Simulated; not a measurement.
What a change of settings does to a run on LaMg

The cell is COD entry 9008820, as deposited and not checked against the literature; nothing was relaxed. The listed cell was then made from it by scaling, straining or moving an atom.

First run: DFT, PBE, PAW with the program's default frozen-core files, scalar-relativistic.

Command: `dft run input.yaml --threads 1 --pin off --max-ram 2048MiB --backend cpu --events-out ev --progress --plain --runs-dir out` The run took 4 s on 1 thread of AMD EPYC 7B13 (Zen 3), on a shared host, peak memory 0.48 GiB.

```yaml
crystal:
  lattice:
    - [4.0427648409, 0.0, 0.0]
    - [0.0, 4.0427648409, 0.0]
    - [0.0, 0.0, 4.0427648409]
  atoms:
    - { symbol: La, position: [0.5, 0.5, 0.5] }
    - { symbol: Mg, position: [0.0, 0.0, 0.0] }
kpoints:
  mp_grid: { grid: [10, 10, 10] }
scf:
  occupations: { method: fermi_dirac, width: 0.08 }
hamiltonian:
  xc: pbe
  pseudopotentials: { kind: paw }
output:
  forces: true
  stress: true
  eigenvalues: true
  efg: { contact_densities: true }
```

Result: converged; pressure -1.72 GPa; 6 SCF iterations.

Spin–orbit coupling is left out, though it moves levels of the heavy atoms by tenths of an eV or more.

The input is then changed:

```diff
@@ -11,7 +11,8 @@
 scf:
   occupations: { method: fermi_dirac, width: 0.08 }
+  mixing: { preconditioner: none }
 hamiltonian:
   xc: pbe
-  pseudopotentials: { kind: paw }
+  pseudopotentials: { kind: nc, accuracy: standard }
 output:
   forces: true
@@ -19,3 +20,5 @@
   eigenvalues: true
   efg: { contact_densities: true }
+basis:
+  ecutrho_ratio: 12
```

Q: Predict the outcome of the changed run.

A: It was refused before any iteration. The program says:
```
Error: output.efg without hamiltonian.pseudopotentials.kind: paw|paw_fr|all_electron or hamiltonian.pseudopotentials.kind: all_electron — the all-electron EFG reconstruction needs the PAW one-centre densities; drop the efg request, or set kind: paw (paw_fr under spin-orbit coupling) (under a functional that reads the kinetic-energy density, kind: paw is refused in some combinations and carries risks of its own in the rest: see hamiltonian.xc for the refusals and hamiltonian.pseudopotentials.kind for the risks, both in the input reference; kind: paw is refused beside gw.static_remainder)
```
